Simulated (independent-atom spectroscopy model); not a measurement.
## Electron backscattering and penetration of ScTe

Material: ScTe, density 5.783 g/cm³ (from a cell in the Crystallography Open Database). Monte Carlo simulation with 6000 electron tracks, free-atom Dirac elastic cross sections and the Joy-Luo stopping power; no straggling, secondaries or channelling.

Beam tilt 30° from the normal.

| beam (keV) | backscatter coefficient | mean exit energy / beam energy | depth holding 99 % of tracks (nm) | median deposition depth (nm) | radius holding 90 % of exits (nm) |
| --- | --- | --- | --- | --- | --- |
| 7 | 0.40 | 0.73 | 300 | 87 | 170 |
| 20 | 0.42 | 0.74 | 1600 | 470 | 900 |
| 50 | 0.42 | 0.75 | 7500 | 2100 | 4200 |

Run: 3.0 s of CPU time on 1 thread of Intel(R) Xeon(R) Processor @ 2.60GHz (shared host), peak memory 0.87 GiB.
